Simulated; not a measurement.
Crystal: ZrNi.

```
CELL_PARAMETERS angstrom
1.63400 -4.96850 0.00000
1.63400 4.96850 0.00000
0.00000 0.00000 4.10100
ATOMIC_POSITIONS crystal
Zr 0.36090 0.63910 0.75000
Zr 0.63910 0.36090 0.25000
Ni 0.08170 0.91830 0.75000
Ni 0.91830 0.08170 0.25000
```

Base run:

- Program: an electronic-structure code
- Functional: PBEsol
- Potentials or basis: all-electron LAPW, scalar-relativistic
- Cutoff: 255 eV (chosen from the basis error)
- Basis error allowed: 0.002 eV/atom
- k mesh: 9 × 9 × 7
- Occupations: fermi-dirac, width 0.05 eV
- Spin: collinear spin, ferromagnetic start
- Starting moments: [0.0, 0.0, 1.0, 1.0] μB

Its results: pressure -4.5 GPa; net moment 0.00 μB per cell; largest force 0.082 eV/Å.

**Question.** The run is repeated on the same cell with these changes: functional from PBEsol to r2SCAN. What comes out?

**Answer.** Pressure -1.1 GPa; net moment 0.00 μB per cell; largest force 0.105 eV/Å.

Caveats: the starting moments weren't kept.

Wall time of the runs with 4 atoms in the input: PBEsol band structure, 79 s; r2SCAN band structure, 2 min. They ran on 4 threads of Arm Neoverse V1. Each time covers all that its run computed. The hosts were shared with other jobs. The program was a development build.
